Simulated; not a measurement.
These are results of DFT PBE, scalar-relativistic, plane waves, PAW, not measurements. Cutoff 420 eV, Γ-centred meshes of about 0.25 Å⁻¹ or finer for metals and 0.3 Å⁻¹ for insulators (2π included), Gaussian smearing. No spin polarisation. Cell and atoms relax within the symmetry of the start, first on a coarse mesh.

One candidate of a structure search for SrCl₂ was built on the sites of a database cell of Ce2Mg (C2/c), with a guessed size:

```cif
data_structure
_symmetry_space_group_name_H-M 'C2/c'
_symmetry_Int_Tables_number 15
_cell_length_a 9.9600
_cell_length_b 6.4626
_cell_length_c 6.3951
_cell_angle_alpha 90.000
_cell_angle_beta 120.039
_cell_angle_gamma 90.000
_cell_volume 356.35
loop_
_atom_site_label
_atom_site_type_symbol
_atom_site_symmetry_multiplicity
_atom_site_Wyckoff_symbol
_atom_site_fract_x
_atom_site_fract_y
_atom_site_fract_z
_atom_site_occupancy
Sr1 Sr 4 e 0.00000 0.09365 0.75000 1
Cl1 Cl 8 f 0.14689 0.40788 0.26709 1
```

Question: What does it relax into?

Answer: It goes from C2/c at 29.7 Å³/atom to I4_1/amd at 38.2 Å³/atom, and is of the anatase type. Conventional cell: a = 5.693 Å, c = 14.138 Å. Sr has 6 Cl at 2.91–2.93 Å; Cl has 3 Sr at 2.91–2.93 Å.

```
CELL_PARAMETERS angstrom
-2.84659 2.84659 7.06888
2.84659 -2.84659 7.06888
2.84659 2.84659 -7.06888
ATOMIC_POSITIONS crystal
Sr 0.25000 0.75000 0.50000
Sr 0.50000 0.50000 0.00000
Cl 0.45708 0.95708 0.50000
Cl 0.04292 0.54292 0.50000
Cl 0.70708 0.70708 0.00000
Cl 0.29292 0.29292 0.00000
```

Question: How far does this end lie above the lowest SrCl₂ cell of the search, and what is that cell?

Answer: It lies 33 meV/atom above the lowest cell, into which a cell as deposited in COD also relaxes. That cell is of the fluorite type. Space group Fm-3m (No. 225), cubic, a = 7.039 Å. Sr is surrounded by 8 Cl at 3.05 Å; Cl is surrounded by 4 Sr at 3.05 Å and 6 Cl at 3.52 Å. Counting Cl atoms around Sr (those within 1.25 times the shortest such distance or 1.15 times the sum of covalent radii), the guess's end has Sr 6 and the lowest cell has Sr 8. The lowest cell has 29.1 Å³/atom and a gap of 5.24 eV on its mesh, against a gap of 5.45 eV for the guess's end. The guess's end came back after random moves of its atoms, so it may be a metastable form.

Kohn–Sham gaps at this level usually fall short of measured ones. Forms with larger cells weren't tried and may lie lower. Some candidate types were left out of the draw beforehand, so a known form may be missing.

Time and hardware: 5 of the runs behind this (PBE cell relaxation; inputs of 3 to 6 atoms) needed 3.8 to 73 s of wall time each (median 5.4 s), on one thread of Arm Neoverse V1. Launch command: `dft run input.yaml --threads 1 --pin off --max-ram 2560MiB --backend cpu --events-out ev --progress --plain --runs-dir out`. The hosts were shared, so the times are rough. The program was a development build.
